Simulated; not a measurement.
# CaSi₂ (R-3m)

Computed with an electronic-structure code, DFT PBE, scalar-relativistic, plane waves, PAW.

Plane waves to 420 eV, a k mesh through Γ of 12×12×12 on the computed 3-atom cell and Gaussian smearing (0.10 eV); no spin polarisation.

The structure is relaxed at this level of theory with its symmetry kept. Whether it is the stable form of this composition wasn't checked.

```cif
data_structure
_symmetry_space_group_name_H-M 'R-3m:H'
_symmetry_Int_Tables_number 166
_cell_length_a 3.8449
_cell_length_b 3.8449
_cell_length_c 15.8402
_cell_angle_alpha 90.000
_cell_angle_beta 90.000
_cell_angle_gamma 120.000
_cell_volume 202.80
loop_
_atom_site_label
_atom_site_type_symbol
_atom_site_symmetry_multiplicity
_atom_site_Wyckoff_symbol
_atom_site_fract_x
_atom_site_fract_y
_atom_site_fract_z
_atom_site_occupancy
Ca1 Ca 3 a 0.00000 0.00000 0.00000 1
Si1 Si 6 c 0.00000 0.00000 0.80264 1
```

(1) Formation energy from the elements' standard states (uncorrected)?

(2) Density of states at the Fermi level?

(3) Bulk modulus?

(4) Its pressure derivative?

(5) Bader charges (e)?

Results:

(1) -0.384 eV/atom.

(2) 0.66 states/eV per cell.

(3) 62 GPa.

(4) 4.0.

(5) Ca (1 in the cell) 1.30, Si (2 in the cell) -0.65.

Cost: 11 of the runs behind this took 1.4 to 66 s of wall time each (median 39 s), on one thread of Arm Neoverse V1 (where recorded). For example: PBE fixed-volume relaxation (7 runs), 36 to 45 s each; PBE cell relaxation, 45 s; PBE single point, 66 s. This isn't a like-for-like benchmark. Some hosts were shared with other jobs. The program was a development build.
